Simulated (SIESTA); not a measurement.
Crystal: LaS.

```
La S
1.0
     0.00000    2.92700    2.92700
     2.92700    0.00000    2.92700
     2.92700    2.92700    0.00000
La S
1 1
Cartesian
  0.0000 0.0000 0.0000
  2.9270 2.9270 2.9270
```

- Program: SIESTA 5.4.2
- Task: relaxation of cell and atoms
- Functional: vdW-DF2
- Potentials or basis: SG15 1.2 NC or PseudoDojo by element (PBE files)
- Basis: DZP (energy shift 0.002 Ry)
- Grid cutoff: 800 Ry
- Energy shift: 0.002 Ry
- k mesh: 8 × 8 × 8
- Occupations: fermi-dirac, width 0.05 eV
- Spin: no spin polarisation

At the start: pressure 11.0 GPa; volume 25.08 Å³/atom.

Task: Where does the relaxation end?

Result: Over 4 steps the energy falls by 101.9 meV/atom and the volume is 28.43 Å³/atom (+13.4 %); space group Fm-3m (No. 225, to 0.05 Å).

Step by step:
| step | energy change (eV) | largest force (eV/Å) | pressure (GPa) | volume (Å³) |
| --- | --- | --- | --- | --- |
| 1 | 0.0000 | 0.0000 | 10.96 | 50.15 |
| 2 | -0.0279 | 0.0000 | 10.07 | 50.58 |
| 3 | -0.2021 | 0.0000 | 0.83 | 56.19 |
| 4 | -0.2038 | 0.0000 | 0.03 | 56.87 |

Final structure:
```xyz
2
Lattice="0.0000 3.0522 3.0522 3.0522 0.0000 3.0522 3.0522 3.0522 0.0000" Properties=species:S:1:pos:R:3 pbc="T T T"
La    0.0000    0.0000    0.0000
S     3.0522    3.0522    3.0522
```

Caveat: semicore shells carry a single zeta, which can move pressures by several GPa and volumes by a few percent; the potentials were made for another functional, which shifts forces and pressure; the volume moved by +13 % from the deposited cell, more than functionals usually miss; the basis of atomic orbitals isn't converged, which shifts pressures, moduli and gaps.

The vdW-DF2 cell relaxation behind this (2 atoms in its input) needed 3.5 min of wall time on one thread of Arm Neoverse V2. Launch command: `siesta LaS.fdf > LaS.out 2>&1`. The host was shared with other jobs.
